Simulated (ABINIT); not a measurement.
# SnTe (Fm-3m) in ABINIT: a series of runs

The runs below take SnTe through equation of state, with revPBE, BLYP.

Everything below comes from runs of ABINIT 10.8.3 (patched build). Logs are shortened: lines on timing, memory, paths and dates and some standing lists are left out, and cuts for length are marked. The log counts tension as positive stress, the text compression.

## 1. The crystal as given

Symmetry: Fm-3m, No. 225, cubic system. The conventional cell has a = 6.302 Å, b = 6.302 Å, c = 6.302 Å, α = 90.00°, β = 90.00°, γ = 90.00°. Te (site symmetry m-3m) has 6 Sn at 3.15 Å as nearest neighbours. Sn (site symmetry m-3m) has 6 Te at 3.15 Å as nearest neighbours.

## 2. Equation of state, revPBE

The input, run.abi:

```
# Datasets: one volume each
ndtset 7
getwfk -1
scalecart1 3*0.9795861087
scalecart2 3*0.9864848297
scalecart3 3*0.9932883884
scalecart4 3*1.0000000000
scalecart5 3*1.0066227096
scalecart6 3*1.0131594038
scalecart7 3*1.0196128224

# Pseudopotentials
pp_dirpath "./"
pseudos "Te.GGA_PBE-JTH.xml, Sn.GGA_PBE-JTH.xml"

# Structure
acell 3*1.0
rprim
     0.0000000000     5.9542435598     5.9542435598
     5.9542435598     0.0000000000     5.9542435598
     5.9542435598     5.9542435598     0.0000000000
ntypat 2
znucl 52 50
natom 2
typat 1 2
xred
     0.5000000000     0.5000000000     0.5000000000
     0.0000000000     0.0000000000     0.0000000000

# Plane-wave basis
ecut 15.0
pawecutdg 30.0

# k points
kptopt 1
ngkpt 7 7 7
nshiftk 1
shiftk 0.0 0.0 0.0

# Exchange and correlation
ixc 14

# Bands and occupations
nband 14
occopt 3
tsmear 0.05 eV

# SCF cycle
nstep 100
tolvrs 1.0e-9

# Output
iomode 3
prtwf 1
prtden 0
prteig 0
prtebands 0
enunit 2
```

Potentials or basis: JTH PAW PBE v2.0.

Run with:

```sh
> abinit run.abi > log 2>&1
```

run.abo:

```text
.Version 10.8.3 of ABINIT
 DATASET    1 : space group Fm -3 m (#225); Bravais cF (face-center cubic)
================================================================================
 Values of the parameters that define the memory need for DATASET  1.
     intxc =       0    ionmov =       0      iscf =      17    lmnmax =      18
     lnmax =       6     mgfft =      30  mpssoang =       3    mqgrid =    3001
     natom =       2  nloc_mem =       2    nspden =       1   nspinor =       1
    nsppol =       1      nsym =      48    n1xccc =       1    ntypat =       2
    occopt =       3   xclevel =       2
       mpw =        1117          nfft =       27000          nkpt =          20
 PAW method is used; the additional fine FFT grid is defined by:
   mgfftf=        45    nfftf =     91125
================================================================================
================================================================================
[... 71 lines left out ...]
 DATASET    7 : space group Fm -3 m (#225); Bravais cF (face-center cubic)
================================================================================
 Values of the parameters that define the memory need for DATASET  7.
     intxc =       0    ionmov =       0      iscf =      17    lmnmax =      18
     lnmax =       6     mgfft =      30  mpssoang =       3    mqgrid =    3001
     natom =       2  nloc_mem =       2    nspden =       1   nspinor =       1
    nsppol =       1      nsym =      48    n1xccc =       1    ntypat =       2
    occopt =       3   xclevel =       2
       mpw =        1267          nfft =       27000          nkpt =          20
 PAW method is used; the additional fine FFT grid is defined by:
   mgfftf=        45    nfftf =     91125
================================================================================
================================================================================

--------------------------------------------------------------------------------
------------- Echo of variables that govern the present computation ------------
--------------------------------------------------------------------------------
 -outvars: echo values of preprocessed input variables --------
            acell      1.0000000000E+00  1.0000000000E+00  1.0000000000E+00 Bohr
              amu      1.27600000E+02  1.18710000E+02
             ecut      1.50000000E+01 Hartree
           enunit           2
           getwfk          -1
              ixc          14
           jdtset        1    2    3    4    5    6    7
         kptrlatt        7    0    0      0    7    0      0    0    7
          kptrlen1     5.77407275E+01
          kptrlen2     5.81473657E+01
          kptrlen3     5.85483947E+01
          kptrlen4     5.89440040E+01
          kptrlen5     5.93343730E+01
          kptrlen6     5.97196719E+01
          kptrlen7     6.01000623E+01
            natom           2
            nband          14
           ndtset           7
            ngfft          30      30      30
          ngfftdg          45      45      45
             nkpt          20
            nstep         100
             nsym          48
           ntypat           2
           occopt           3
        pawecutdg      3.00000000E+01 Hartree
         pawxcdev           0
           prtden           0
        prtebands           0
           prteig           0
            rprim1     0.0000000000E+00  5.8326942790E+00  5.8326942790E+00
                       5.8326942790E+00  0.0000000000E+00  5.8326942790E+00
                       5.8326942790E+00  5.8326942790E+00  0.0000000000E+00
            rprim2     0.0000000000E+00  5.8737709441E+00  5.8737709441E+00
                       5.8737709441E+00  0.0000000000E+00  5.8737709441E+00
                       5.8737709441E+00  5.8737709441E+00  0.0000000000E+00
            rprim3     0.0000000000E+00  5.9142809897E+00  5.9142809897E+00
                       5.9142809897E+00  0.0000000000E+00  5.9142809897E+00
                       5.9142809897E+00  5.9142809897E+00  0.0000000000E+00
            rprim4     0.0000000000E+00  5.9542435598E+00  5.9542435598E+00
                       5.9542435598E+00  0.0000000000E+00  5.9542435598E+00
                       5.9542435598E+00  5.9542435598E+00  0.0000000000E+00
            rprim5     0.0000000000E+00  5.9936767858E+00  5.9936767858E+00
                       5.9936767858E+00  0.0000000000E+00  5.9936767858E+00
                       5.9936767858E+00  5.9936767858E+00  0.0000000000E+00
            rprim6     0.0000000000E+00  6.0325978551E+00  6.0325978551E+00
                       6.0325978551E+00  0.0000000000E+00  6.0325978551E+00
                       6.0325978551E+00  6.0325978551E+00  0.0000000000E+00
            rprim7     0.0000000000E+00  6.0710230813E+00  6.0710230813E+00
                       6.0710230813E+00  0.0000000000E+00  6.0710230813E+00
                       6.0710230813E+00  6.0710230813E+00  0.0000000000E+00
          spgroup         225
           tolvrs      1.00000000E-09
           tsmear      1.83746611E-03 Hartree
            typat      1  2
           useylm           1
           xangst1     3.0865288885E+00  3.0865288885E+00  3.0865288885E+00
                       0.0000000000E+00  0.0000000000E+00  0.0000000000E+00
           xangst2     3.1082657236E+00  3.1082657236E+00  3.1082657236E+00
                       0.0000000000E+00  0.0000000000E+00  0.0000000000E+00
           xangst3     3.1297027165E+00  3.1297027165E+00  3.1297027165E+00
                       0.0000000000E+00  0.0000000000E+00  0.0000000000E+00
           xangst4     3.1508499979E+00  3.1508499979E+00  3.1508499979E+00
                       0.0000000000E+00  0.0000000000E+00  0.0000000000E+00
           xangst5     3.1717171624E+00  3.1717171624E+00  3.1717171624E+00
                       0.0000000000E+00  0.0000000000E+00  0.0000000000E+00
           xangst6     3.1923133053E+00  3.1923133053E+00  3.1923133053E+00
                       0.0000000000E+00  0.0000000000E+00  0.0000000000E+00
           xangst7     3.2126470593E+00  3.2126470593E+00  3.2126470593E+00
                       0.0000000000E+00  0.0000000000E+00  0.0000000000E+00
            xcart1     5.8326942790E+00  5.8326942790E+00  5.8326942790E+00
                       0.0000000000E+00  0.0000000000E+00  0.0000000000E+00
            xcart2     5.8737709441E+00  5.8737709441E+00  5.8737709441E+00
                       0.0000000000E+00  0.0000000000E+00  0.0000000000E+00
            xcart3     5.9142809897E+00  5.9142809897E+00  5.9142809897E+00
                       0.0000000000E+00  0.0000000000E+00  0.0000000000E+00
            xcart4     5.9542435598E+00  5.9542435598E+00  5.9542435598E+00
                       0.0000000000E+00  0.0000000000E+00  0.0000000000E+00
            xcart5     5.9936767858E+00  5.9936767858E+00  5.9936767858E+00
                       0.0000000000E+00  0.0000000000E+00  0.0000000000E+00
            xcart6     6.0325978551E+00  6.0325978551E+00  6.0325978551E+00
                       0.0000000000E+00  0.0000000000E+00  0.0000000000E+00
            xcart7     6.0710230813E+00  6.0710230813E+00  6.0710230813E+00
                       0.0000000000E+00  0.0000000000E+00  0.0000000000E+00
             xred      5.0000000000E-01  5.0000000000E-01  5.0000000000E-01
                       0.0000000000E+00  0.0000000000E+00  0.0000000000E+00
            znucl       52.00000   50.00000

================================================================================

 chkinp: Checking input parameters for consistency, jdtset=   1.

 chkinp: Checking input parameters for consistency, jdtset=   2.
[... 40 lines left out ...]
 getcut: wavevector=  0.0000  0.0000  0.0000  ngfft=  45  45  45
         ecut(hartree)=     30.000   => boxcut(ratio)=   2.16343

--- Pseudopotential description ------------------------------------------------
- pspini: atom type   1  psp file is ./Te.GGA_PBE-JTH.xml
 Pseudopotential format is: paw10
 basis_size (lnmax)=  4 (lmn_size=  8), orbitals=   0   0   1   1
 Spheres core radius: rc_sph= 2.31107438
 Shapefunction is SIN type: shapef(r)=[sin(pi*r/rshp)/(pi*r/rshp)]**2
 Radius for shape functions =  2.10488624
 Compensation charge density is not taken into account in XC energy/potential

- pspini: atom type   2  psp file is ./Sn.GGA_PBE-JTH.xml
 Pseudopotential format is: paw10
 basis_size (lnmax)=  6 (lmn_size= 18), orbitals=   0   0   1   1   2   2
 Spheres core radius: rc_sph= 2.51086398
 Shapefunction is BESSEL type: shapef(r,l)=aa(1,l)*jl(q(1,l)*r)+aa(2,l)*jl(q(2,l)*r)
 Radius for shape functions =  1.40702157
 Compensation charge density is not taken into account in XC energy/potential

   2.71771569E+03                                ecore*ucvol(ha*bohr**3)
--------------------------------------------------------------------------------

================================================================================

--- !BeginCycle
iteration_state: {dtset: 1, }
solver: {iscf: 17, nstep: 100, nline: 4, wfoptalg: 10, }
tolerances: {tolvrs: 1.00E-09, }
...
[... 1281 lines left out ...]
-Cartesian components of stress tensor (GPa)         [Pressure=  4.5522E-01 GPa]
- sigma(1 1)= -4.55220144E-01  sigma(3 2)=  0.00000000E+00
- sigma(2 2)= -4.55220144E-01  sigma(3 1)=  0.00000000E+00
- sigma(3 3)= -4.55220144E-01  sigma(2 1)=  0.00000000E+00

== END DATASET(S) ==============================================================
================================================================================

 -outvars: echo values of variables after computation  --------
            acell      1.0000000000E+00  1.0000000000E+00  1.0000000000E+00 Bohr
           etotal1    -7.7970152327E+01
           etotal2    -7.7971912701E+01
           etotal3    -7.7973313088E+01
           etotal4    -7.7974386410E+01
           etotal5    -7.7975168877E+01
           etotal6    -7.7975682841E+01
           etotal7    -7.7975952545E+01
            fcart1    -0.0000000000E+00 -0.0000000000E+00 -0.0000000000E+00
                      -0.0000000000E+00 -0.0000000000E+00 -0.0000000000E+00
            fcart2    -0.0000000000E+00 -0.0000000000E+00 -0.0000000000E+00
                      -0.0000000000E+00 -0.0000000000E+00 -0.0000000000E+00
            fcart3    -0.0000000000E+00 -0.0000000000E+00 -0.0000000000E+00
                      -0.0000000000E+00 -0.0000000000E+00 -0.0000000000E+00
            fcart4    -0.0000000000E+00 -0.0000000000E+00 -0.0000000000E+00
                      -0.0000000000E+00 -0.0000000000E+00 -0.0000000000E+00
            fcart5    -0.0000000000E+00 -0.0000000000E+00 -0.0000000000E+00
                      -0.0000000000E+00 -0.0000000000E+00 -0.0000000000E+00
[... 38 lines left out ...]
                       0.0000000000E+00  0.0000000000E+00  0.0000000000E+00
           xangst1     3.0865288885E+00  3.0865288885E+00  3.0865288885E+00
                       0.0000000000E+00  0.0000000000E+00  0.0000000000E+00
           xangst2     3.1082657236E+00  3.1082657236E+00  3.1082657236E+00
                       0.0000000000E+00  0.0000000000E+00  0.0000000000E+00
           xangst3     3.1297027165E+00  3.1297027165E+00  3.1297027165E+00
                       0.0000000000E+00  0.0000000000E+00  0.0000000000E+00
           xangst4     3.1508499979E+00  3.1508499979E+00  3.1508499979E+00
                       0.0000000000E+00  0.0000000000E+00  0.0000000000E+00
           xangst5     3.1717171624E+00  3.1717171624E+00  3.1717171624E+00
                       0.0000000000E+00  0.0000000000E+00  0.0000000000E+00
           xangst6     3.1923133053E+00  3.1923133053E+00  3.1923133053E+00
                       0.0000000000E+00  0.0000000000E+00  0.0000000000E+00
           xangst7     3.2126470593E+00  3.2126470593E+00  3.2126470593E+00
                       0.0000000000E+00  0.0000000000E+00  0.0000000000E+00
             xred      5.0000000000E-01  5.0000000000E-01  5.0000000000E-01
                       0.0000000000E+00  0.0000000000E+00  0.0000000000E+00
 Calculation completed.
```

It took 56 s on 1 thread of AMD EPYC 9R14 (Zen 4), shared host; peak memory 0.14 GiB.

What came out:

```yaml
Equilibrium_volume: "33.62 Å³/atom (rough: see the caveat)"
Bulk_modulus: 38 GPa (rough)
```

Energy against volume, from the lowest point:
| volume (Å³/atom) | energy (meV/atom) |
| --- | --- |
| 29.404 | 78.92 |
| 30.030 | 54.96 |
| 30.656 | 35.91 |
| 31.281 | 21.31 |
| 31.907 | 10.66 |
| 32.532 | 3.67 |
| 33.158 | 0.00 |

Caveat: the cutoff is too short for stress, so the log's stress isn't used; pressures at fixed basis lie under the slope of the energies; this odd mesh misses L, where the gap lies, so gap, dielectric constants and Born charges aren't listed; the minimum lies near or beyond the end of the volumes run; the PAW data sets were made with another functional, which shifts forces and pressure a little. The run has no spin-orbit coupling, so splittings on Te are missing.

## 3. Equation of state, BLYP

The input, run.abi:

```
ndtset 7
getwfk -1
scalecart1 3*0.9795861087
scalecart2 3*0.9864848297
scalecart3 3*0.9932883884
scalecart4 3*1.0000000000
scalecart5 3*1.0066227096
scalecart6 3*1.0131594038
scalecart7 3*1.0196128224

pp_dirpath "./"
pseudos "Te.GGA_PBE-JTH.xml, Sn.GGA_PBE-JTH.xml"

acell 3*1.0 Angstrom
rprim
     0.0000000000     3.1508500000     3.1508500000
     3.1508500000     0.0000000000     3.1508500000
     3.1508500000     3.1508500000     0.0000000000
ntypat 2
znucl 52 50
natom 2
typat 1 2
xred
     0.5000000000     0.5000000000     0.5000000000
     0.0000000000     0.0000000000     0.0000000000

ecut 408.170794 eV
pawecutdg 30.0

kptopt 1
ngkpt 7 7 7
nshiftk 1
shiftk 0.0 0.0 0.0

ixc -106131

nband 14
occopt 3
tsmear 0.00183747

nstep 100
tolvrs 1.0e-9

iomode 3
prtwf 1
prtden 0
prteig 0
prtebands 0
enunit 2
```

Potentials or basis: JTH PAW PBE v2.0.

Run with:

```sh
> abinit run.abi > log 2>&1
```

Wall time 66 s (1 thread of AMD EPYC 9R14 (Zen 4), shared host); peak memory 0.14 GiB.

It converged, with:

```
Equilibrium volume : 35.76 Å³/atom (rough: see the caveat)
Bulk modulus       : 34 GPa (rough)
```

Energy against volume, from the lowest point:
| volume (Å³/atom) | energy (meV/atom) |
| --- | --- |
| 29.404 | 146.45 |
| 30.030 | 109.86 |
| 30.656 | 78.76 |
| 31.281 | 52.68 |
| 31.907 | 31.09 |
| 32.532 | 13.65 |
| 33.158 | 0.00 |

Caveat: the cutoff is too short for stress, so the log's stress isn't used; pressures at fixed basis lie under the slope of the energies; this odd mesh misses L, where the gap lies, so gap, dielectric constants and Born charges aren't listed; the minimum lies near or beyond the end of the volumes run; the PAW data sets were made with another functional, which shifts forces and pressure a little. Spin-orbit coupling is left out, which matters for the levels of Te.
